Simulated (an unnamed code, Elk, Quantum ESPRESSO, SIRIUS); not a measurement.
## Rb: energy against volume and a worked fit

The structure is cubic, space group Im-3m (No. 229). Conventional cell: a = 5.605 Å, b = 5.605 Å, c = 5.605 Å, α = 90.00°, β = 90.00°, γ = 90.00°.

The cell was scaled at fixed shape and fractions and run with the unnamed code, all-electron LAPW, scalar-relativistic; PBEsol, k mesh 7 × 7 × 7 on the cell of 1 atom, fermi-dirac occupations of 0.05 eV, no spin polarisation, no spin-orbit coupling. Energies are those that the program minimises, any entropy of the smearing included. For a metal such a mesh isn't converged to the digits shown.

| V (Å³/atom) | energy over the lowest row (meV/atom) |
| --- | --- |
| 82.7608 | 1.265 |
| 84.5217 | 0.274 |
| 86.2825 | 0.000 |
| 88.0434 | 0.386 |
| 89.8043 | 1.365 |
| 91.5651 | ? |
| 93.3260 | 4.895 |

Fit the third-order Birch-Murnaghan form, give V0, B0 and B′, and predict the energy left open.

With y = (V0/V)^(2/3), E = E0 + (9 V0 B0/16) [(y - 1)³ B′ + (y - 1)² (6 - 4y)]. Least squares through the rows shown give V0 = 86.1031 Å³/atom, E0 = -0.002 meV, B0 = 2.941 GPa (1 eV/Å³ = 160.218 GPa) and B′ = 3.72, with a largest miss of 0.002 meV. At V = 91.5651 the form with these constants gives 2.884 meV; the run gave 2.883 meV an atom. Other set-ups at this level, from all their volumes (Å³/atom, GPa): Elk, all-electron APW+lo, large basis: V0 86.092, B0 2.939; Quantum ESPRESSO, PseudoDojo 0.4.1 SR PBEsol standard: V0 86.132, B0 2.941; SIRIUS, all-electron FP-LAPW, apw+lo standard: V0 86.008, B0 2.977.

Wall times: PBEsol equation of state in the unnamed code, 8.4 s on one thread, on Arm Neoverse V1 or Arm Neoverse V2. Time covers all that its run computed. The hosts were shared with other jobs. The unnamed code was a development build. Quantum ESPRESSO was version 7.5.
